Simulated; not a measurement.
**How far is PAW off for LiAg?**

```
Li Ag
1.0
     3.16800    0.00000    0.00000
     0.00000    3.16800    0.00000
     0.00000    0.00000    3.16800
Li Ag
1 1
Direct
  0.00000 0.00000 0.00000
  0.50000 0.50000 0.50000
```

Atom numbers follow the list: Li1, Ag2.

Conventional cell: a = 3.168 Å, b = 3.168 Å, c = 3.168 Å, α = 90.00°, β = 90.00°, γ = 90.00°. Li (atom 1) is surrounded by 8 Ag at 2.74 Å. Ag (atom 2) is surrounded by 8 Li at 2.74 Å.

The cell is COD entry 9008815, as deposited and not checked against the literature; nothing was relaxed.

Methods: DFT, r2SCAN, PAW with the program's default frozen-core files, scalar-relativistic; DFT, r2SCAN, all-electron LAPW, scalar-relativistic.

For PAW: a Γ-centred 13×13×13 k mesh, Fermi–Dirac smearing of 0.05 eV, cutoff 500 eV, no spin polarisation; the PAW files were made with PBE, and the program remakes their frozen cores for this functional. LAPW targets a basis error of 0.5 meV/atom. The runs share mesh, smearing and spin set-up. Plane-wave (PAW) pressures include the program's estimate of the Pulay term.

Stress and pressure are positive in compression.

Levels count from the Fermi level.

```
                      quantity     PAW    LAPW
                pressure (GPa)   -1.01   -1.00
highest filled level at Γ (eV)  -4.237  -4.237
  lowest empty level at Γ (eV)   7.320   7.319
highest filled level at M (eV)  -3.754  -3.753
  lowest empty level at M (eV)   0.128   0.127
highest filled level at X (eV)  -1.449  -1.450
  lowest empty level at X (eV)  11.889  11.894
```

Cost: of two timed runs behind this (inputs of 2 atoms), the shorter took 4.1 s of wall time and the longer 8.4 s, on one thread (processor not recorded). Launch command: `dft run input.yaml --threads 1 --pin off --max-ram 2048MiB --backend cpu --events-out ev --progress --plain --runs-dir out`. The program was a development build.
